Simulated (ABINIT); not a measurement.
# NbB2 (P6/mmm) in ABINIT: notebook

Runs on NbB2. Level: revPBE. Tasks: equation of state, band structure.

Program: ABINIT 10.8.3 (patched build). These are calculated values, not measurements. Logs are shortened: lines on timing, memory, paths and dates and some standing lists are left out, and cuts for length are marked. The log counts tension as positive stress, the text compression.

## (1) Starting point

It takes space group P6/mmm (No. 191, hexagonal). Conventional cell: a = 3.086 Å, b = 3.086 Å, c = 3.306 Å, α = 90.00°, β = 90.00°, γ = 120.00°. Nb (site symmetry 6/mmm) is surrounded by 12 B at 2.43 Å. B (site symmetry -6m2) is surrounded by 3 B at 1.78 Å.

## (2) Equation of state, revPBE

run.abi

```
# Datasets: one volume each
ndtset 7
getwfk -1
scalecart1 3*0.9795861087
scalecart2 3*0.9864848297
scalecart3 3*0.9932883884
scalecart4 3*1.0000000000
scalecart5 3*1.0066227096
scalecart6 3*1.0131594038
scalecart7 3*1.0196128224

# Pseudopotentials
pp_dirpath "./"
pseudos "Nb.GGA_PBE-JTH.xml, B.GGA_PBE-JTH.xml"

# Structure
acell 3*1.0 Angstrom
rprim
     3.0860000000     0.0000000000     0.0000000000
    -1.5430000000     2.6725543961     0.0000000000
     0.0000000000     0.0000000000     3.3060000000
ntypat 2
znucl 41 5
natom 3
typat 1 2 2
xred
     0.0000000000     0.0000000000     0.0000000000
     0.6666666667     0.3333333333     0.5000000000
     0.3333333333     0.6666666667     0.5000000000

# Plane-wave basis
ecut 408.170794 eV
pawecutdg 30.0
pawovlp 30

# k points
kptopt 1
ngkpt 10 10 8
nshiftk 1
shiftk 0.0 0.0 0.0

# Exchange and correlation
ixc 14

# Bands and occupations
nband 14
occopt 3
tsmear 0.05 eV

# SCF cycle
nstep 100
tolvrs 1.0e-9

# Output
iomode 3
prtwf 1
prtden 0
prteig 0
prtebands 0
enunit 1
```

Potentials or basis: JTH PAW PBE v2.0.

Started as:

```bash
$ abinit run.abi > log 2>&1
```

run.abo:

```text
.Version 10.8.3 of ABINIT
 DATASET    1 : space group P6/m m m (#191); Bravais hP (primitive hexag.)
================================================================================
 Values of the parameters that define the memory need for DATASET  1.
     intxc =       0    ionmov =       0      iscf =      17    lmnmax =      18
     lnmax =       6     mgfft =      24  mpssoang =       3    mqgrid =    3001
     natom =       3  nloc_mem =       2    nspden =       1   nspinor =       1
    nsppol =       1      nsym =      24    n1xccc =       1    ntypat =       2
    occopt =       3   xclevel =       2
       mpw =         494          nfft =        9600          nkpt =          70
 PAW method is used; the additional fine FFT grid is defined by:
   mgfftf=        32    nfftf =     28800
================================================================================
================================================================================
[... 71 lines left out ...]
 DATASET    7 : space group P6/m m m (#191); Bravais hP (primitive hexag.)
================================================================================
 Values of the parameters that define the memory need for DATASET  7.
     intxc =       0    ionmov =       0      iscf =      17    lmnmax =      18
     lnmax =       6     mgfft =      24  mpssoang =       3    mqgrid =    3001
     natom =       3  nloc_mem =       2    nspden =       1   nspinor =       1
    nsppol =       1      nsym =      24    n1xccc =       1    ntypat =       2
    occopt =       3   xclevel =       2
       mpw =         551          nfft =       13824          nkpt =          70
 PAW method is used; the additional fine FFT grid is defined by:
   mgfftf=        32    nfftf =     28800
================================================================================
================================================================================

--------------------------------------------------------------------------------
------------- Echo of variables that govern the present computation ------------
--------------------------------------------------------------------------------
 -outvars: echo values of preprocessed input variables --------
            acell      1.8897261259E+00  1.8897261259E+00  1.8897261259E+00 Bohr
              amu      9.29063800E+01  1.08110000E+01
             ecut      1.50000000E+01 Hartree
           enunit           1
           getwfk          -1
                       outvar_i_n : Printing only first  50 k-points.
              ixc          14
           jdtset        1    2    3    4    5    6    7
                       outvar_i_n : Printing only first  50 k-points.
         kptrlatt       10    0    0      0   10    0      0    0    8
          kptrlen1     4.89592010E+01
          kptrlen2     4.93039954E+01
          kptrlen3     4.96440337E+01
          kptrlen4     4.99794766E+01
          kptrlen5     5.03104761E+01
          kptrlen6     5.06371767E+01
          kptrlen7     5.09597152E+01
            natom           3
            nband          14
           ndtset           7
            ngfft1         20      20      24
            ngfft2         24      24      24
            ngfft3         24      24      24
            ngfft4         24      24      24
            ngfft5         24      24      24
            ngfft6         24      24      24
            ngfft7         24      24      24
          ngfftdg          30      30      32
             nkpt          70
            nstep         100
             nsym          24
           ntypat           2
                       prtocc : prtvol=0, do not print more k-points.
           occopt           3
        pawecutdg      3.00000000E+01 Hartree
          pawovlp      3.0000000000E+01
         pawxcdev           0
           prtden           0
        prtebands           0
           prteig           0
            rprim1     3.0230027314E+00  0.0000000000E+00  0.0000000000E+00
                      -1.5115013657E+00  2.6179971612E+00  0.0000000000E+00
                       0.0000000000E+00  0.0000000000E+00  3.2385116754E+00
            rprim2     3.0442921845E+00  0.0000000000E+00  0.0000000000E+00
                      -1.5221460922E+00  2.6364343683E+00  0.0000000000E+00
                       0.0000000000E+00  0.0000000000E+00  3.2613188470E+00
            rprim3     3.0652879666E+00  0.0000000000E+00  0.0000000000E+00
                      -1.5326439833E+00  2.6546172490E+00  0.0000000000E+00
                       0.0000000000E+00  0.0000000000E+00  3.2838114121E+00
[... 11 lines left out ...]
                       0.0000000000E+00  0.0000000000E+00  3.3708399909E+00
          spgroup         191
           tolvrs      1.00000000E-09
           tsmear      1.83746611E-03 Hartree
            typat      1  2  2
           useylm           1
                       outvars : Printing only first  50 k-points.
           xangst1     0.0000000000E+00  0.0000000000E+00  0.0000000000E+00
                       1.5115013657E+00  8.7266572039E-01  1.6192558377E+00
                       1.2875568489E-16  1.7453314408E+00  1.6192558377E+00
           xangst2     0.0000000000E+00  0.0000000000E+00  0.0000000000E+00
                       1.5221460922E+00  8.7881145610E-01  1.6306594235E+00
                       1.6634693038E-16  1.7576229122E+00  1.6306594235E+00
           xangst3     0.0000000000E+00  0.0000000000E+00  0.0000000000E+00
                       1.5326439833E+00  8.8487241634E-01  1.6419057060E+00
                       1.2562594878E-16  1.7697448327E+00  1.6419057060E+00
           xangst4     0.0000000000E+00  0.0000000000E+00  0.0000000000E+00
                       1.5430000000E+00  8.9085146537E-01  1.6530000000E+00
                       3.1119500753E-17  1.7817029307E+00  1.6530000000E+00
           xangst5     0.0000000000E+00  0.0000000000E+00  0.0000000000E+00
                       1.5532188409E+00  8.9675131592E-01  1.6639473390E+00
                       1.2258025802E-16  1.7935026318E+00  1.6639473390E+00
           xangst6     0.0000000000E+00  0.0000000000E+00  0.0000000000E+00
                       1.5633049601E+00  9.0257453953E-01  1.6747524945E+00
[... 10 lines left out ...]
            xcart3     0.0000000000E+00  0.0000000000E+00  0.0000000000E+00
                       2.8962773770E+00  1.6721665232E+00  3.1027521090E+00
                       2.3739863749E-16  3.3443330465E+00  3.1027521090E+00
            xcart4     0.0000000000E+00  0.0000000000E+00  0.0000000000E+00
                       2.9158474123E+00  1.6834652884E+00  3.1237172861E+00
                       5.8807333598E-17  3.3669305768E+00  3.1237172861E+00
            xcart5     0.0000000000E+00  0.0000000000E+00  0.0000000000E+00
                       2.9351582229E+00  1.6946143901E+00  3.1444047586E+00
                       2.3164311611E-16  3.3892287803E+00  3.1444047586E+00
            xcart6     0.0000000000E+00  0.0000000000E+00  0.0000000000E+00
                       2.9542182258E+00  1.7056186879E+00  3.1648235433E+00
                       3.7685140552E-16  3.4112373758E+00  3.1648235433E+00
            xcart7     0.0000000000E+00  0.0000000000E+00  0.0000000000E+00
                       2.9730354097E+00  1.7164827941E+00  3.1849821985E+00
                      -1.0403707037E-16  3.4329655882E+00  3.1849821985E+00
             xred      0.0000000000E+00  0.0000000000E+00  0.0000000000E+00
                       6.6666666667E-01  3.3333333333E-01  5.0000000000E-01
                       3.3333333333E-01  6.6666666667E-01  5.0000000000E-01
            znucl       41.00000    5.00000

================================================================================

 chkinp: Checking input parameters for consistency, jdtset=   1.

 chkinp: Checking input parameters for consistency, jdtset=   2.
[... 40 lines left out ...]
 getcut: wavevector=  0.0000  0.0000  0.0000  ngfft=  30  30  32
         ecut(hartree)=     30.000   => boxcut(ratio)=   2.12070

--- Pseudopotential description ------------------------------------------------
- pspini: atom type   1  psp file is ./Nb.GGA_PBE-JTH.xml
 Pseudopotential format is: paw10
 basis_size (lnmax)=  6 (lmn_size= 18), orbitals=   0   0   1   1   2   2
 Spheres core radius: rc_sph= 2.22094190
 Shapefunction is BESSEL type: shapef(r,l)=aa(1,l)*jl(q(1,l)*r)+aa(2,l)*jl(q(2,l)*r)
 Radius for shape functions =  1.90969629
 Compensation charge density is not taken into account in XC energy/potential

- pspini: atom type   2  psp file is ./B.GGA_PBE-JTH.xml
 Pseudopotential format is: paw10
 basis_size (lnmax)=  4 (lmn_size=  8), orbitals=   0   0   1   1
 Spheres core radius: rc_sph= 1.70616958
 Shapefunction is SIN type: shapef(r)=[sin(pi*r/rshp)/(pi*r/rshp)]**2
 Radius for shape functions =  1.40269776
 Compensation charge density is not taken into account in XC energy/potential

   4.56948581E+02                                ecore*ucvol(ha*bohr**3)
--------------------------------------------------------------------------------

[... 1293 lines left out ...]
-Cartesian components of stress tensor (GPa)         [Pressure= -8.1159E+00 GPa]
- sigma(1 1)=  8.31013469E+00  sigma(3 2)=  0.00000000E+00
- sigma(2 2)=  8.31013469E+00  sigma(3 1)=  0.00000000E+00
- sigma(3 3)=  7.72742176E+00  sigma(2 1)=  0.00000000E+00

== END DATASET(S) ==============================================================
================================================================================

 -outvars: echo values of variables after computation  --------
            acell      1.8897261259E+00  1.8897261259E+00  1.8897261259E+00 Bohr
           etotal1    -6.3226116273E+01
           etotal2    -6.3229541407E+01
           etotal3    -6.3232014365E+01
           etotal4    -6.3233598833E+01
           etotal5    -6.3234396291E+01
           etotal6    -6.3234466306E+01
           etotal7    -6.3233887366E+01
            fcart1    -0.0000000000E+00 -0.0000000000E+00 -0.0000000000E+00
                      -0.0000000000E+00 -3.4016616531E-30 -0.0000000000E+00
                      -0.0000000000E+00  3.4016616531E-30 -0.0000000000E+00
            fcart2     1.9502159038E-30  1.1259576771E-30 -0.0000000000E+00
                      -3.9004318077E-30  1.1259576771E-29 -0.0000000000E+00
                       1.9502159038E-30 -1.2385534448E-29 -0.0000000000E+00
            fcart3    -0.0000000000E+00 -0.0000000000E+00 -0.0000000000E+00
                      -0.0000000000E+00 -0.0000000000E+00 -0.0000000000E+00
                      -0.0000000000E+00 -0.0000000000E+00 -0.0000000000E+00
            fcart4     1.9238584038E-30  1.1107401673E-30 -0.0000000000E+00
[... 52 lines left out ...]
           xangst3     0.0000000000E+00  0.0000000000E+00  0.0000000000E+00
                       1.5326439833E+00  8.8487241634E-01  1.6419057060E+00
                       1.2562594878E-16  1.7697448327E+00  1.6419057060E+00
           xangst4     0.0000000000E+00  0.0000000000E+00  0.0000000000E+00
                       1.5430000000E+00  8.9085146537E-01  1.6530000000E+00
                       3.1119500753E-17  1.7817029307E+00  1.6530000000E+00
           xangst5     0.0000000000E+00  0.0000000000E+00  0.0000000000E+00
                       1.5532188409E+00  8.9675131592E-01  1.6639473390E+00
                       1.2258025802E-16  1.7935026318E+00  1.6639473390E+00
           xangst6     0.0000000000E+00  0.0000000000E+00  0.0000000000E+00
                       1.5633049601E+00  9.0257453953E-01  1.6747524945E+00
                       1.9942117556E-16  1.8051490791E+00  1.6747524945E+00
           xangst7     0.0000000000E+00  0.0000000000E+00  0.0000000000E+00
                       1.5732625850E+00  9.0832357694E-01  1.6854199954E+00
                      -5.5054046690E-17  1.8166471539E+00  1.6854199954E+00
             xred      0.0000000000E+00  0.0000000000E+00  0.0000000000E+00
                       6.6666666667E-01  3.3333333333E-01  5.0000000000E-01
                       3.3333333333E-01  6.6666666667E-01  5.0000000000E-01
 Calculation completed.
```

Run time: 1.8 min. Hardware: 1 thread of Arm Neoverse V1, shared host; peak memory 0.14 GiB.

Results:

```
Equilibrium volume                        : 9.38 Å³/atom
Bulk modulus at fixed shape and positions : 281 GPa
Pressure derivative of the bulk modulus   : 3.9
```

Energy against volume, from the lowest point:
| volume (Å³/atom) | energy (meV/atom) |
| --- | --- |
| 8.543 | 75.74 |
| 8.725 | 44.67 |
| 8.907 | 22.24 |
| 9.089 | 7.87 |
| 9.271 | 0.64 |
| 9.452 | 0.00 |
| 9.634 | 5.25 |

Caveat: the cutoff is too short for stress, so the log's stress isn't used; pressures at fixed basis lie under the slope of the energies; the cell was scaled at fixed shape and fractional positions, which overstates the stiffness of a crystal with free parameters, most of all of layers and chains; the PAW data sets were made with another functional, which shifts forces and pressure a little; the atomic spheres overlap.

## (3) Band structure, revPBE

run.abi

```
# Datasets: ground state, then fixed potential
ndtset 2

# Pseudopotentials
pp_dirpath "./"
pseudos "Nb.GGA_PBE-JTH.xml, B.GGA_PBE-JTH.xml"

# Structure
acell 3*1.0 Angstrom
rprim
     3.0860000000     0.0000000000     0.0000000000
    -1.5430000000     2.6725543961     0.0000000000
     0.0000000000     0.0000000000     3.3060000000
ntypat 2
znucl 41 5
natom 3
typat 1 2 2
xcart
     0.0000000000     0.0000000000     0.0000000000
     1.5430000002     0.8908514653     1.6530000000
    -0.0000000002     1.7817029308     1.6530000000 Angstrom

# Plane-wave basis
ecut 15.0
pawecutdg 30.0

# Exchange and correlation
ixc 14

# Bands and occupations
occopt 3
tsmear 0.00183747

# SCF cycle
nstep 100

# Output
iomode 3
prtwf 0
prteig 0
prtebands 0
prtden1 1

# Dataset 1
kptopt1 1
ngkpt1 10 10 8
nshiftk1 1
shiftk1 0.0 0.0 0.0
nband1 14
tolvrs1 1.0e-9

# Dataset 2: bands along G-M-K-G-A-L-H-A
iscf2 -2
getden2 1
nband2 18
nbdbuf2 2
tolwfr2 1.0e-12
kptopt2 -7
ndivsm2 8
prteig2 1
kptbounds2
     0.0000000000     0.0000000000     0.0000000000
     0.5000000000     0.0000000000     0.0000000000
     0.3333333333     0.3333333333     0.0000000000
     0.0000000000     0.0000000000     0.0000000000
     0.0000000000     0.0000000000     0.5000000000
     0.5000000000     0.0000000000     0.5000000000
     0.3333333333     0.3333333333     0.5000000000
     0.0000000000     0.0000000000     0.5000000000
```

Potentials or basis: JTH PAW PBE v2.0.

Started as:

```bash
$ abinit run.abi > log 2>&1
```

Run time: 34 s. Hardware: 1 thread of Arm Neoverse V1, shared host; peak memory 0.11 GiB.

It converged, with:

```
Free energy            : -1720.6739 eV
Band gap on the k mesh : none (metal or under the smearing width)
```

Levels at the corners of the path, in eV from the Fermi level:
```tsv
point	band 6	band 7	band 8	band 9	band 10	band 11	band 12	band 13
Γ	-4.32	-4.32	-4.31	-3.16	1.31	1.31	3.21	3.21
M	-9.87	-5.25	-4.48	-4.24	0.36	1.77	2.65	3.26
K	-9.19	-8.54	-3.81	-3.81	0.06	0.06	1.15	7.44
Γ	-4.32	-4.32	-4.31	-3.16	1.31	1.31	3.21	3.21
A	-8.62	-1.95	-1.95	-1.74	-1.74	-1.15	-1.15	0.67
L	-8.22	-6.28	-5.84	-3.39	2.20	3.03	3.61	5.14
H	-10.25	-6.19	-4.32	-4.32	2.28	4.70	4.70	5.17
A	-8.62	-1.95	-1.95	-1.74	-1.74	-1.15	-1.15	0.67
```

Caveat: the cutoff is too short for stress, so the log's stress isn't used; the PAW data sets were made with another functional, which shifts forces and pressure a little; the atomic spheres overlap.
